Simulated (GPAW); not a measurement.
Crystal: AlAs.

```
As Al
1.0
     0.00000    2.83040    2.83040
     2.83040    0.00000    2.83040
     2.83040    2.83040    0.00000
As Al
1 1
Direct
  0.75000 0.75000 0.75000
  0.00000 0.00000 0.00000
```

Base run:

| Item | Value |
| --- | --- |
| Program | GPAW 26.7.0 |
| Functional | LDA |
| Potentials or basis | the program's PAW data sets (release 1.2.1) made for this functional |
| Cutoff | 400 eV |
| Basis | pw |
| k mesh | 7 × 7 × 7 |
| Occupations | fermi-dirac, width 0.001 eV |
| Spin | no spin polarisation |

Its results: band gap on the k mesh 1.45 eV, indirect (least direct gap 1.87 eV); electronic dielectric tensor (diagonal) 8.89.

**Question.** After a change of settings the same cell gave: band gap on the k mesh, kohn-sham part alone 1.80 eV, indirect (least direct gap 2.55 eV); electronic dielectric tensor (diagonal) 7.43. Which change was it?
A. functional from LDA to RPBE
B. functional from LDA to PBEsol; potentials or basis from the program's PAW data sets (release 1.2.1) made for this functional to PAW data sets generated in the run's folder for this functional
C. functional from LDA to GLLB-SC
D. functional from LDA to AM05; potentials or basis from the program's PAW data sets (release 1.2.1) made for this functional to PAW data sets generated in the run's folder for this functional

**Answer.** C.

Caveats: the long-wavelength limit can be off by a per cent or two; a model potential gives levels but no total energy (some runs); response on these states lacks terms of the Hamiltonian (some runs).

Runs at the PBE level aren't shown here.

Cost: 5 timed runs behind this (inputs of 2 atoms) took 99 s to 1.9 min of wall time each (median 1.7 min), on one thread of Arm Neoverse V1. The hosts were shared, so the times are rough.
